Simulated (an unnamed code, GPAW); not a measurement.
Li$_{2}$HfF$_{6}$: GLLB-SC, run from Python

These are simulated results from GPAW 26.7.0, not measurements. The cell began as a measured structure and was relaxed with r2SCAN in plane waves (unnamed code). All runs are without spin polarisation.

It is trigonal, P-31m (No. 162); a = 4.942 Å, c = 4.620 Å in the conventional setting, 10.86 Å³ an atom. Around Li lie 6 F at 2.01 Å; around Hf lie 6 F at 2.01 Å; around F lie 2 Li at 2.01 Å and 1 Hf at 2.01 Å.

GLLB-SC is a model potential. Its fundamental gap is the Kohn-Sham gap plus a derivative discontinuity, which the script evaluates at the band edges among the listed k points. Its total energy isn't variational and serves nothing here.

The script, run.py:

```python
import json
from ase import Atoms
from gpaw import GPAW, PW, FermiDirac

atoms = Atoms(['Li', 'Li', 'Hf', 'F', 'F', 'F', 'F', 'F', 'F'],
              cell=[[4.94245045, 0.0, 0.0], [-2.47122523, 4.28028765, 0.0], [0.0, 0.0, 4.6200615]],
              scaled_positions=[[0.333333333, 0.666666667, 0.5], [0.666666667, 0.333333333, 0.5], [0.0, 0.0, 0.0], [0.0, 0.329219367, 0.255866511], [0.670780633, 0.670780633, 0.255866511], [0.329219367, 0.0, 0.255866511], [0.670780633, 0.0, 0.744133489], [0.329219367, 0.329219367, 0.744133489], [0.0, 0.670780633, 0.744133489]],
              pbc=True)
calc = GPAW(mode=PW(400), xc='GLLBSC', kpts={'size': (6, 6, 4), 'gamma': True},
            occupations=FermiDirac(0.02), maxiter=100, legacy_gpaw=True, txt='gpaw.txt')
atoms.calc = calc
res = {'energy': atoms.get_potential_energy(force_consistent=True)}
res['electrons'] = calc.get_number_of_electrons()
res['k'] = calc.get_ibz_k_points().tolist()
res['levels'] = [calc.get_eigenvalues(kpt=i).tolist() for i in range(len(res['k']))]
points = [[0.0, 0.0, 0.0], [0.5, 0.0, 0.0], [0.333333, 0.333333, 0.0], [0.0, 0.0, 0.5], [0.5, 0.0, 0.5], [0.333333, 0.333333, 0.5], [0.0, 0.5, 0.0], [0.45, 0.0, 0.0]]
bands = calc.fixed_density(kpts=points, symmetry='off', nbands=round(res['electrons']) // 2 + 6, convergence={'bands': -2}, txt='bands.txt')
res['points'] = [bands.get_eigenvalues(kpt=i).tolist() for i in range(len(points))]
homo, lumo = bands.get_homo_lumo()
potential = calc.hamiltonian.xc.response.calculate_discontinuity_potential(homo, lumo)
res['discontinuity'] = bands.hamiltonian.xc.response.calculate_discontinuity(potential)
json.dump(res, open('results.json', 'w'))
print('free energy (eV):', round(res['energy'], 5))
```

Command: `python run.py`.

The log gpaw.txt, trimmed of paths, versions and times, then the last line on the terminal. An iter line gives the energy in eV and the logarithms of the changes of orbitals (plane waves alone) and density (c: converged):

```
___ ___ ___ _ _ _
 |   |   |_  | | | |

 | | | | | . | | | |

 |__ |  _|___|_____|  26.7.0
 |___|_|

Input parameters:
  kpts: {gamma: True,
         size: (6, 6, 4)}
  maxiter: 100
  mode: {ecut: 400.0,
         name: pw}
  occupations: {fixmagmom: False,
                name: fermi-dirac,
                width: 0.02}
  xc: GLLBSC

System changes: positions, numbers, cell, pbc, initial_charges, initial_magmoms

Initialize ...

species:
  Li:
    name:    Lithium
    Z:       3.0
    valence: 1
    core:    2
    charge:  0.0  # [|e|]
    compensation charges:
      type: gauss
      rc: 0.33  # [Å]
      lmax: 2
    cutoffs:
      filter: 1.91  # [Å]
      core: 2.55  # [Å]
    projectors
    | kind |    occ | energy [eV] | rcut [Å] |

    |------|--------|-------------|----------|

    |   2s |  1.000 |      -4.279 |    1.058 |

    |   2p |  0.000 |      -2.495 |    1.058 |

    |    s |        |      22.932 |    1.058 |

    Using partial waves for Li as LCAO basis

  Hf:
    name:    Hafnium
    Z:       72.0
    valence: 12
    core:    60
    charge:  0.0  # [|e|]
    compensation charges:
      type: gauss
      rc: 0.41  # [Å]
      lmax: 2
    cutoffs:
      filter: 2.36  # [Å]
      core: 3.84  # [Å]
    projectors
    | kind |    occ | energy [eV] | rcut [Å] |

    |------|--------|-------------|----------|

    |   5s |  2.000 |     -67.812 |    1.397 |

    |   6s |  2.000 |      -5.662 |    1.397 |

    |   5p |  6.000 |     -36.164 |    1.307 |

    |   6p |  0.000 |      -1.638 |    1.307 |

    |   5d |  2.000 |      -2.986 |    1.334 |

    |    d |        |      24.226 |    1.334 |

    Using partial waves for Hf as LCAO basis

  F:
    name:    Fluorine
    Z:       9.0
    valence: 7
    core:    2
    charge:  0.0  # [|e|]
    compensation charges:
      type: gauss
      rc: 0.20  # [Å]
      lmax: 2
    cutoffs:
      filter: 1.14  # [Å]
      core: 0.74  # [Å]
    projectors
    | kind |    occ | energy [eV] | rcut [Å] |

    |------|--------|-------------|----------|

    |   2s |  2.000 |     -36.122 |    0.635 |

    |   2p |  5.000 |     -16.598 |    0.635 |

    |    s |        |      -8.911 |    0.635 |

    |    p |        |      10.613 |    0.635 |

    |    d |        |       0.000 |    0.635 |

    Using partial waves for F as LCAO basis

Reference energy: -426398.765079  # eV

Spin-paired calculation

Convergence criteria:
 Maximum [total energy] change in last 3 cyles: 0.0005 eV / valence electron
 Maximum integral of absolute [dens]ity change: 0.0001 electrons / valence electron
 Maximum integral of absolute [eigenst]ate change: 4e-08 eV^2 / valence electron
 Maximum number of scf [iter]ations: 100
 (Square brackets indicate name in SCF output, whereas a 'c' in
 the SCF output indicates the quantity has converged.)

Symmetries present (total): 4

  ( 1  1  0)  ( 1  0  0)  (-1  0  0)  (-1 -1  0)
  ( 0 -1  0)  ( 0  1  0)  ( 0 -1  0)  ( 0  1  0)
  ( 0  0 -1)  ( 0  0  1)  ( 0  0 -1)  ( 0  0  1)

144 k-points: 6 x 6 x 4 Monkhorst-Pack grid + [1/12,1/12,1/8]
47 k-points in the irreducible part of the Brillouin zone
       k-points in crystal coordinates                weights
   0:     0.00000000    0.00000000    0.00000000          1/144
   1:     0.00000000    0.00000000    0.25000000          2/144
   2:     0.00000000    0.00000000    0.50000000          1/144
   3:     0.16666667   -0.33333333   -0.25000000          2/144
   4:     0.16666667   -0.33333333    0.00000000          2/144
   5:     0.16666667   -0.33333333    0.25000000          2/144
   6:     0.16666667   -0.33333333    0.50000000          2/144
   7:     0.16666667   -0.16666667   -0.25000000          4/144
   8:     0.16666667   -0.16666667    0.00000000          4/144
   9:     0.16666667   -0.16666667    0.25000000          4/144
          ...
  46:     0.50000000    0.50000000    0.50000000          2/144

Wave functions: Plane wave expansion
  Cutoff energy: 400.000 eV
  Number of coefficients (min, max): 1719, 1800
  Pulay-stress correction: 0.000000 eV/Ang^3 (de/decut=0.000000)
  Using FFTW library
  ScaLapack parameters: grid=1x1, blocksize=None
  Wavefunction extrapolation:
    Improved wavefunction reuse through dual PAW basis

Occupation numbers: Fermi-Dirac:
  width: 0.0200  # eV

Eigensolver
   Davidson(niter=2)

Densities:
  Coarse grid: 24*24*24 grid
  Fine grid: 48*48*48 grid
  Total Charge: 0.000000

Density mixing:
  Method: separate
  Backend: msr1
  Linear mixing parameter: 0.05
  old densities: 10
  Width of damping distribution: 1.1
  Damping of long wavelength oscillations: 20

Hamiltonian:
  XC and Coulomb potentials evaluated on a 48*48*48 grid
  Using the GLLBSC Exchange-Correlation functional
  External potential:
    NoExternalPotential

XC parameters: GLLBSC functional being used consists of
  -----------------------------------------------------------------------
  | Weight | Module     | Description                                   |

  -----------------------------------------------------------------------
  |  1.000 | SCREENING  | GGA_X_PBE_SOL with 2 nearest neighbor stencil |

  |  1.000 | RESPONSE   | eps=0.0500 eV                                 |

  |  1.000 | XC         | GGA_C_PBE_SOL with 2 nearest neighbor stencil |

  -----------------------------------------------------------------------

Total number of cores used: 1

Number of atoms: 9
Number of atomic orbitals: 45
Number of bands in calculation: 38
Number of valence electrons: 56
Bands to converge: occupied

... initialized

Initializing position-dependent things.

Density initialized from atomic densities
Creating initial wave functions:
  38 bands from LCAO basis set
Positions:
   0 Li    -0.000000    2.853525    2.310031    ( 0.0000,  0.0000,  0.0000)
   1 Li     2.471225    1.426763    2.310031    ( 0.0000,  0.0000,  0.0000)
   2 Hf     0.000000    0.000000    0.000000    ( 0.0000,  0.0000,  0.0000)
   3 F     -0.813575    1.409154    1.182119    ( 0.0000,  0.0000,  0.0000)
   4 F      1.657650    2.871134    1.182119    ( 0.0000,  0.0000,  0.0000)
   5 F      1.627150    0.000000    1.182119    ( 0.0000,  0.0000,  0.0000)
   6 F      3.315300    0.000000    3.437942    ( 0.0000,  0.0000,  0.0000)
   7 F      0.813575    1.409154    3.437942    ( 0.0000,  0.0000,  0.0000)
   8 F     -1.657650    2.871134    3.437942    ( 0.0000,  0.0000,  0.0000)

Unit cell:
           periodic     x           y           z      points  spacing
  1. axis:    yes    4.942450    0.000000    0.000000    24     0.1783
  2. axis:    yes   -2.471225    4.280288    0.000000    24     0.1783
  3. axis:    yes    0.000000    0.000000    4.620062    24     0.1925

  Lengths:   4.942450   4.942450   4.620062
  Angles:   90.000000  90.000000 120.000000

Effective grid spacing dv^(1/3) = 0.1919

iter:   1   -61.696510
iter:   2   -60.659214   -1.28  -1.01
iter:   3   -44.286261   -0.16  -1.03
iter:   4   -46.170399   -1.53  -1.26
iter:   5   -46.804040   -1.14  -1.59
iter:   6   -45.721122   -2.25  -1.75
iter:   7   -45.107712   -2.35  -2.31
iter:   8   -45.369993   -3.69  -2.40
iter:   9   -45.431078   -3.97  -3.01
iter:  10   -45.412883   -5.95  -3.53
iter:  11   -45.405920c  -5.98  -3.90
iter:  12   -45.405090c  -6.84  -4.84c
iter:  13   -45.405820c  -8.25c -4.79c

Converged after 13 iterations.

Energy contributions relative to reference atoms: (reference = -426398.765079)

Kinetic:        +26.122464
Potential:      -22.123398
External:        +0.000000
XC:             -51.013144
Entropy (-ST):   -0.000000
Local:           +1.608259
SIC:             +0.000000
--------------------------
Free energy:    -45.405820
Extrapolated:   -45.405820

GLLBSC response reference energy: -4.54013 eV (from HOMO)

Showing only first 2 kpts
 Kpt  Band  Eigenvalues  Occupancy
  0    26     -4.55399    2.00000
  0    27     -4.54030    2.00000
  0    28      5.36969    0.00000
  0    29      5.43511    0.00000

  1    26     -4.61690    2.00000
  1    27     -4.61650    2.00000
  1    28      5.42646    0.00000
  1    29      5.42713    0.00000

Fermi level: -1.90387

Gap: 9.653 eV
Transition (v -> c):
  (s=0, k=0, n=27, [0.00, 0.00, 0.00]) -> (s=0, k=44, n=28, [0.50, 0.50, 0.00])
Direct/indirect transitions are different
Direct gap: 9.740 eV
Transition at: (s=0, k=26, n=27, [0.33, 0.33, 0.00])

free energy (eV): -45.40582
```

The gap in the log is over the mesh alone; results.json adds the listed points. GLLB-SC gives a gap of 12.09 eV (9.654 eV Kohn-Sham over the listed points plus 2.436 eV discontinuity). On the same cell, plane-wave PBE (unnamed code, 6×6×6 k points and the special points) gives a gap of 7.65 eV and r2SCAN a gap of 8.30 eV; on shared hosts these took about 12 and 27 core-seconds on the 9-atom cell. Spin-orbit coupling, left out in all these runs, can cut or reorder the gap by tenths of an eV, up to about 1 eV with Pb or Bi.

The runs are scalar-relativistic, without spin-orbit coupling.
